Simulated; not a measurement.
# SnSeS (P3m1): notebook, part 2 of 2

### Step 3. Phonons, PBEsol

The input, input.yaml:

```yaml
crystal:
  lattice:
    - [3.76020271, 0.0, 0.0]
    - [-1.880101355, 3.2564310702, 0.0]
    - [0.0, 0.0, 6.36402501]
  atoms:
    - { symbol: Sn, position: [0.3333333333, 0.6666666667, 0.00764606] }
    - { symbol: Se, position: [0.0, 0.0, 0.7577104] }
    - { symbol: S, position: [0.6666666667, 0.3333333333, 0.23464454] }
hamiltonian:
  xc: pbesol
  pseudopotentials: { kind: paw }
kpoints:
  mp_grid: { grid: [8, 8, 4] }
scf:
  occupations: { method: fixed }
phonons:
  method: dfpt
  dielectric: true
  rigid_motions: translations
```

Potentials or basis: built-in PAW.

Started as:

```
dft run input.yaml --threads 2 --pin off --max-ram 5632MiB --backend cpu --events-out ev --progress --plain --runs-dir out
```

Output:

```text
Warning: RAYON_NUM_THREADS=2 ignored (pool sized by the plan → 2); use --threads N
Engine: dft, x86_64-unknown-linux-gnu
Pseudopotentials: kind: paw
Pseudopotential: Sn, paw, valence charge 14, recommended cutoff 420 eV (normal), Sn.paw
Pseudopotential: Se, paw, valence charge 16, recommended cutoff 420 eV (normal), Se.paw
Pseudopotential: S, paw, valence charge 6, recommended cutoff 420 eV (normal), S.paw
Functional definition: PBEsol
  exchange = pbesol_x
  correlation = pbesol_c
Crystal: 3 atoms, lattice volume = 77.926 Å³
Basis set: ecut = 420 eV, 1533 PW (Γ), exchange–correlation on 54×54×90 points (8 copies of the dense FFT grid, shifted against one another)
Bands: 22, of which v1, the nominal top of the filled ones, is band 18 counted from 1 (17 counted from 0)
Symmetry: 6 space group operations
k-points: 78 of 256 (irreducible under 2 space group operations, time reversal used)
Non-local potential: Sn, projectors of the file, l = 0: 2, l = 1: 2, l = 2: 2, l = 3: 2
Non-local potential: Se, projectors of the file, l = 0: 2, l = 1: 2, l = 2: 3, l = 3: 1
Non-local potential: S, projectors of the file, l = 0: 2, l = 1: 2, l = 2: 2
PAW form: soft (Blöchl's): semilocal exchange-correlation on the pseudo side does not see the compensation charge
PAW frozen core: Sn, regenerated for the run's functional, and the local potential with it (the file was generated under x = pbe(κ = 0.804, μ = 0.2195149727645171), c = pbe(β = 0.06672455060314922))
PAW frozen core: Se, regenerated for the run's functional, and the local potential with it (the file was generated under x = pbe(κ = 0.804, μ = 0.2195149727645171), c = pbe(β = 0.06672455060314922))
PAW frozen core: S, regenerated for the run's functional, and the local potential with it (the file was generated under x = pbe(κ = 0.804, μ = 0.2195149727645171), c = pbe(β = 0.06672455060314922))
PAW one-centre angular grid: Sn, 590 points (default); XC on 64 Gauss nodes
PAW one-centre angular grid: Se, 590 points (default); XC on 64 Gauss nodes
PAW one-centre angular grid: S, 110 points (default); XC on 64 Gauss nodes
Initial density: superposition of atomic densities (neutral atoms: chi_scale 0, normalization atom), corrected by the library's trained network
Initial wavefunctions: pseudopotential atomic-orbital guess
Functional: x = pbesol(κ = 0.804, μ = 0.12345679012345678), c = pbesol(β = 0.046)
SCF iter   1: F=—  HF=-12259.984281 eV  |F-HF|=—  |Δ(HF+E_count)|=         —  Δρ=3.85e-3  dr2=2.18e-2  ethr=1.77e-3  ⟨swp⟩=5.0  Hψ=7001  notcnv=0  defer=148
preconditioner: auto → Resta (q_TF=auto, 2.399 Å⁻¹)  ε∞=2.9  [insulator: Δε(μ)=0.948 eV  Ē_g=15.651 eV  n_scr=22 (ndim 8)  ℏωp=21.4 eV  f_vac=0.101  ε∞_Penn≈2.9]
SCF iter   2: F=—  HF=-12259.977326 eV  |F-HF|=—  |Δ(HF+E_count)|=   6.96e-3  Δρ=1.29e-3  dr2=1.31e-3  ethr=6.04e-5  ⟨swp⟩=2.2  Hψ=2720  notcnv=0  defer=156
SCF iter   3: F=—  HF=-12259.977099 eV  |F-HF|=—  |Δ(HF+E_count)|=   2.27e-4  Δρ=5.07e-4  dr2=2.08e-4  ethr=3.65e-6  ⟨swp⟩=2.0  Hψ=2886  notcnv=0  defer=156
SCF iter   4: F=—  HF=-12259.977141 eV  |F-HF|=—  |Δ(HF+E_count)|=   4.28e-5  Δρ=2.06e-4  dr2=3.30e-5  ethr=5.79e-7  ⟨swp⟩=2.0  Hψ=3053  notcnv=0  defer=123
SCF iter   5: F=—  HF=-12259.977162 eV  |F-HF|=—  |Δ(HF+E_count)|=   2.04e-5  Δρ=5.03e-5  dr2=2.85e-6  ethr=9.16e-8  ⟨swp⟩=2.2  Hψ=2490  notcnv=0
SCF iter   6: F=—  HF=-12259.977163 eV  |F-HF|=—  |Δ(HF+E_count)|=   6.91e-7  Δρ=1.82e-5  dr2=3.21e-7  ethr=7.91e-9  ⟨swp⟩=2.0  Hψ=3120  notcnv=0
SCF iter   7: F=—  HF=-12259.977163 eV  |F-HF|=—  |Δ(HF+E_count)|=   7.66e-7  Δρ=6.00e-6  dr2=4.98e-8  ethr=8.92e-10  ⟨swp⟩=2.0  Hψ=2328  notcnv=0
SCF iter   8: F=—  HF=-12259.977163 eV  |F-HF|=—  |Δ(HF+E_count)|=   9.29e-8  Δρ=1.63e-6  dr2=3.17e-9  ethr=1.38e-10  ⟨swp⟩=2.0  Hψ=2290  notcnv=0
SCF iter   9: F=—  HF=-12259.977163 eV  |F-HF|=—  |Δ(HF+E_count)|=   7.19e-9  Δρ=4.29e-7  dr2=2.06e-10  ethr=8.82e-12  ⟨swp⟩=2.0  Hψ=2293  notcnv=0
SCF iter  10: F=-12259.977163 eV  HF=-12259.977163 eV  |F-HF|=7.28e-12  |Δ(HF+E_count)|=  5.66e-10  Δρ=7.67e-8  dr2=5.83e-12  ethr=1.00e-12  ⟨swp⟩=8.9  Hψ=10111  notcnv=0
SCF 1 converged in 10 iterations: F = -12259.977163 eV  dr2 = 5.83e-12
NSCF: frozen V_eff on 2 k-points
DFPT response loops at Γ: preconditioner auto → Resta (q_TF=auto, 2.399 Å⁻¹)  ε∞=8.0 (no band partly filled); β = 1.00, the filter's whole step (`scf.mixing.beta` (0.50) is not read by the response loops at its default; to damp them type it under 1.00, their step now; it binds the ground state too); Broyden in place of MSR1
── the response to a field inside a basis, on 14×14×8 k-points: an SCF that follows is theirs, and a resumed run solves both again ──
Bands: 19, of which v1, the nominal top of the filled ones, is band 18 counted from 1 (17 counted from 0)
k-points: 420 of 1568 (irreducible under 2 space group operations, time reversal used)
Initial density: handed on by an earlier stage of this run
Initial wavefunctions: pseudopotential atomic-orbital guess (no wavefunctions were taken with the density)
Eigensolver: Dense (420 Hₖ)
SCF iter   1: F=—  HF=-12259.972753 eV  |F-HF|=—  |Δ(HF+E_count)|=         —  Δρ=1.05e-4  dr2=4.08e-6  ethr=1.00e-1
preconditioner: auto → Resta (q_TF=auto, 2.399 Å⁻¹)  ε∞=3.7  [insulator: Δε(μ)=0.897 eV  Ē_g=13.071 eV  n_scr=22 (ndim 8)  ℏωp=21.4 eV  f_vac=0.095  ε∞_Penn≈3.7]
[... 27 lines left out ...]
  Σ components = -12259.977163   (vs F -12259.977163, Δ=0.00e0)
--- Band table (eV; the first three rows and the last of 78) ---
  k-point 0: bands = ["-40.2688", "-40.2688", "-40.2460", "-40.2460", "-40.2368", "-14.7014", "-14.7014", "-14.6647", "-14.6459", "-14.6459", "-7.3629", "-5.6394", "0.6189", "5.4072", "5.4072", "6.0254", "6.2905", "6.2905", "7.6075", "9.5280", "11.1760", "11.1760"]
  k-point 1: bands = ["-40.2688", "-40.2688", "-40.2460", "-40.2460", "-40.2368", "-14.7014", "-14.7014", "-14.6647", "-14.6459", "-14.6459", "-7.3178", "-5.7368", "0.9049", "5.2078", "5.3997", "5.3997", "6.3134", "6.3134", "8.2288", "9.5441", "11.0985", "11.0985"]
  k-point 2: bands = ["-40.2688", "-40.2688", "-40.2460", "-40.2460", "-40.2368", "-14.7014", "-14.7014", "-14.6647", "-14.6459", "-14.6459", "-7.2680", "-5.8370", "1.2482", "4.5489", "5.3925", "5.3925", "6.3363", "6.3363", "8.6366", "9.5548", "11.0238", "11.0238"]
  k-point 77: bands = ["-40.2685", "-40.2682", "-40.2462", "-40.2461", "-40.2364", "-14.7389", "-14.6977", "-14.6569", "-14.6419", "-14.6207", "-5.7022", "-5.0790", "-0.5597", "2.1809", "2.7978", "3.6581", "5.4828", "5.8476", "8.6395", "11.0495", "11.8952", "12.6148"]
--- Phonons (Γ-DFPT): 6 representative perturbations + reference, on 78 of 256 k-points (Σ response iterations 19) ---
  k mesh reduced under 2 symmetry operations, with k and −k counted as one. Each operation leaves every solved perturbation unchanged. A smaller set is not considered because the run solves the response to a homogeneous field
  ASR residual: 3.121e-5 → 0.000e0 eV/Å²; symmetrization residual: 1.176e-5 eV/Å²
  ASR residual per site (eV/Å²): 1.38e-5 2.28e-5 3.12e-5
  Γ frequencies (cm⁻¹): 0.00 0.00 0.00 136.78 136.78 184.13 184.13 216.35 308.00
  ε∞ (high-frequency dielectric tensor):
        9.665677     0.000000     0.000000
        0.000000     9.665677    -0.000000
        0.000000    -0.000000     5.817854
  ε⁰ (static dielectric tensor: ions relaxed, cell fixed):
       20.038502    -0.000000    -0.000000
       -0.000000    20.038502     0.000000
       -0.000000     0.000000     6.163354
  ε⁰ − ε∞ (ionic part):
       10.372826    -0.000000    -0.000000
       -0.000000    10.372826     0.000000
       -0.000000     0.000000     0.345499
  softest optical mode at Γ: 136.78 cm⁻¹; the repairs (sum rule, projections) moved no ω² at Γ by more than (1.08 cm⁻¹)²
  Born effective charges Z* (e; rows j = field, columns β = displacement):
    site 0:
         4.97563    0.00000    0.00000
        -0.00000    4.97563    0.00000
         0.00000    0.00000    1.52247
    site 1:
        -2.48104    0.00000    0.00000
        -0.00000   -2.48104   -0.00000
        -0.00000   -0.00000   -0.64682
    site 2:
        -2.49460    0.00000    0.00000
         0.00000   -2.49460   -0.00000
         0.00000   -0.00000   -0.87564
  Z* charge neutrality: 9.883e-4 e pre-enforcement
  solved inside a basis spanned on kpoints, on 14×14×8 k-points, its susceptibility summed on 18×18×10: ε∞ is read to err by 3.0e-2, Z* by 2.2e-2 e (field_mesh: kpoints solves on kpoints); Z* is corrected for what the basis lacks
  optical modes at Γ without the LO–TO term, one row a degenerate level:
      ω (cm⁻¹)  modes    IR ((D/Å)²/amu)
        136.78      2             4.3356
        184.13      2            17.8402
        216.35      1             0.0711
        308.00      1             1.0534
  optical modes at Γ + LO–TO along q̂ = [1.0000, 0.0000, 0.0000]:
      ω (cm⁻¹)  modes    IR ((D/Å)²/amu)
        136.78      1             2.1678
        144.24      1             0.2287
        184.13      1             8.9201
        216.35      1             0.0711
        251.40      1            10.8592
        308.00      1             1.0534
  optical modes at Γ + LO–TO along q̂ = [0.0000, 1.0000, 0.0000]:
      ω (cm⁻¹)  modes    IR ((D/Å)²/amu)
        136.78      1             2.1678
        144.24      1             0.2287
        184.13      1             8.9201
        216.35      1             0.0711
        251.40      1            10.8592
        308.00      1             1.0534
  optical modes at Γ + LO–TO along q̂ = [0.0000, 0.0000, 1.0000]:
      ω (cm⁻¹)  modes    IR ((D/Å)²/amu)
        136.78      2             4.3356
        184.13      2            17.8402
        217.05      1             0.0583
        315.99      1             1.0661
```

optical_modes.tsv:

```text
# format = dft-optical-modes/1
[... 10 lines left out ...]
1e0	0e0	0e0	1.3677627833005798e2	1	2.167786230796936e0	2.7076773489696272e-31	1.5950547179148377e-16	-4.605606301216949e-33	9.396243441304207e-2	-2.71309802196702e-18	7.833876296184656e-35
1e0	0e0	0e0	1.442358034447667e2	1	2.286957935795882e-1	9.912791768614935e-3	-2.0823616748668088e-16	4.6120591248458525e-20	4.374378324664416e-30	-9.688466567214771e-34	2.1458222736424932e-37
[... 12 lines left out ...]
0e0	0e0	1e0	2.1705343453783178e2	1	5.833200259295824e-2	5.554989751718615e-33	-7.564145793602869e-32	3.7476927414160884e-18	1.0299983284249672e-30	-5.1031767028783654e-17	2.528393662601718e-3
0e0	0e0	1e0	3.159879924440357e2	1	1.0661331591824303e0	1.0050878303847083e-33	-5.2181143434250356e-33	6.815169100536423e-18	2.7090883480935194e-32	-3.5382312432102906e-17	4.621141403247169e-2
```

second_order_force_constants.tsv:

```text
# format = dft-second-order-force-constants/2
# a1_ang = 3.760202709977431e0 0e0 0e0
[... 41 lines left out ...]
1	2	0	0	0	2	-6.349983492513858e-1	-5.259072701473412e-31	0e0	5.259072701473412e-31	-6.349983492513855e-1	-4.452069874674295e-22	0e0	-3.885910699860223e-22	-9.142983739819641e-1
2	0	0	0	0	0	-2.6149579913110452e0	-5.259072701473412e-31	0e0	5.259072701473412e-31	-2.6149579913110443e0	-4.595447847516822e-23	0e0	1.0661439006239021e-23	-7.745475617862991e0
2	1	0	0	0	1	-6.349983492513858e-1	5.259072701473412e-31	0e0	-5.259072701473412e-31	-6.349983492513855e-1	-3.885910699860223e-22	0e0	-4.452069874674295e-22	-9.142983739819641e-1
2	2	0	0	0	2	3.2499563405624308e0	-0e0	-0e0	-0e0	3.24995634056243e0	4.345455484611905e-22	-0e0	4.345455484611905e-22	8.659773991844954e0
```

Run time: 4.5 min. Hardware: 2 threads of AMD EPYC 7R43 (Zen 3), shared host; peak memory 2.3 GiB.

Results:

- Free energy: -12259.9772 eV
- Band gap on the k mesh: 0.93 eV, indirect (least direct gap 1.32 eV)
- Highest phonon frequency at Γ, LO-TO splitting left out: 308 cm⁻¹

Phonon frequencies in cm⁻¹ (negative: imaginary):
```
              q point                    frequencies
(0.000, 0.000, 0.000)  0 0 0 137 137 184 184 216 308
```

Caveat: spin-orbit coupling is left out, which moves the levels of the heavy elements; this functional lacks dispersion, which binds the layers, so the pressure and a relaxed spacing across them are unreliable; the PAW data sets come from PBE, with cores solved anew for the run's functional, which leaves a small shift of forces and pressure.

### Step 4. Elastic constants, PBEsol

input.yaml: that of step 3 with these lines changed.

```diff
@@ -16,5 +16,7 @@
   occupations: { method: fixed }
-phonons:
-  method: dfpt
-  dielectric: true
-  rigid_motions: translations
+output:
+  forces: true
+  stress: true
+elastic:
+  mode: relaxed_ion
+  stencil: two_point
```

Started as:

```
dft run input.yaml --threads 2 --pin off --max-ram 5632MiB --backend cpu --events-out ev --progress --plain --runs-dir out
```

Run time: 3.6 min. Hardware: 2 threads of AMD EPYC 7R43 (Zen 3), shared host; peak memory 0.52 GiB.

Results (log left out):

```
Free energy            : -12259.9774 eV
Pressure               : -0.9 GPa
Band gap on the k mesh : 0.91 eV, indirect (least direct gap 1.30 eV)
Voigt bulk modulus     : 29 GPa
```

Stress tensor (GPa, compression positive):
```
-1.13  0.00  0.00
 0.00 -1.13  0.00
 0.00  0.00 -0.43
```

Levels at points of the mesh, in eV from the valence-band top:
```
             k point  band 14  band 15  band 16  band 17  band 18  band 19  band 20  band 21  band 22
  (0.00, 0.00, 0.00)    -0.92    -0.92    -0.33    -0.05    -0.05     1.26     3.19     4.84     4.84
 (0.00, 0.00, -0.50)    -1.81    -0.94    -0.94     0.00     0.00     2.30     3.22     4.68     4.68
 (0.00, -0.50, 0.00)    -4.41    -2.65    -2.53    -0.98    -0.32     1.15     3.98     5.64     5.74
(0.00, -0.50, -0.50)    -4.68    -2.45    -2.04    -0.75    -0.53     0.91     4.29     5.07     5.88
```

Elastic tensor in Voigt notation (GPa, in the Cartesian axes of the cell as first typed):
```
100  25   2   0   0   0
 25 100   2   0   0   0
  3   3   4   0   0   0
  0   0   0   4   0   0
  0   0   0   0   4   0
  0   0   0   0   0  38
```

Caveat: spin-orbit coupling is left out, which moves the levels of the heavy elements; this functional lacks dispersion, which binds the layers, so the pressure and a relaxed spacing across them are unreliable; the PAW data sets come from PBE, with cores solved anew for the run's functional, which leaves a small shift of forces and pressure. A k mesh can miss the band edges.

### Step 5. Overview

```csv
task,spin,smearing,points for each segment of the path,atoms under strain,gap on the mesh (eV),pressure (GPa)
band structure,"SOC, no magnetisation",fermi-dirac 0.05 eV,14,-,0.80,-0.7
phonons,off,fixed,-,-,0.93,-
elastic constants,off,fixed,-,relaxed,0.91,-0.9
```

Alike in all rows: level PBEsol; potentials or basis built-in PAW; cell as given; k mesh 8 × 8 × 4; cutoff (eV) 420.

Caveats: this functional lacks dispersion, which binds the layers, so the pressure and a relaxed spacing across them are unreliable; the PAW data sets come from PBE, with cores solved anew for the run's functional, which leaves a small shift of forces and pressure; spin-orbit coupling is left out, which moves the levels of the heavy elements (some runs).

Absolute energies hang on the potentials; compare differences alone.
